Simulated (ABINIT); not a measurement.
Wanted: the native input for an ABINIT 10.8.3 (patched build) run.

* Task: single point
* Functional: LDA
* Potentials or basis: JTH PAW LDA v2.0
* Cutoff: 463 eV
* k mesh: 5 × 5 × 5
* Occupations: fermi-dirac, width 0.05 eV
* Spin: no spin polarisation
* Fine-grid cutoff: 925.187 eV

InTe:

```
CELL_PARAMETERS angstrom
0.00000 3.08000 3.08000
3.08000 0.00000 3.08000
3.08000 3.08000 0.00000
ATOMIC_POSITIONS crystal
Te 0.50000 0.50000 0.50000
In 0.00000 0.00000 0.00000
```

These files were run (other wordings do the same):

run.abi

```
# Pseudopotentials
pp_dirpath "./"
pseudos "Te.LDA_PW-JTH.xml, In.LDA_PW-JTH.xml"

# Structure
acell 3*1.0 Angstrom
rprim
     0.0000000000     3.0800000000     3.0800000000
     3.0800000000     0.0000000000     3.0800000000
     3.0800000000     3.0800000000     0.0000000000
ntypat 2
znucl 52 49
natom 2
typat 1 2
xred
     0.5000000000     0.5000000000     0.5000000000
     0.0000000000     0.0000000000     0.0000000000

# Plane-wave basis
ecut 17.0
pawecutdg 34.0

# k points
kptopt 1
ngkpt 5 5 5
nshiftk 1
shiftk 0.0 0.0 0.0

# Exchange and correlation
ixc 7

# Bands and occupations
nband 14
occopt 3
tsmear 0.00183747

# SCF cycle
nstep 100
tolvrs 1.0e-9

# Output
iomode 3
prtwf 0
prtden 0
prteig 0
prtebands 0
enunit 2
```

Potentials or basis: JTH PAW LDA v2.0.

Run with:

```sh
$ abinit run.abi > log 2>&1
```

Results of the run:

The band gap on the k mesh is none (metal or under the smearing width). The valence electrons inside the program's atomic spheres are Te 3.12; In 11.12.

Run time: 6.2 s on 1 thread of Arm Neoverse V1, with other jobs on the host, peak memory 0.11 GiB.
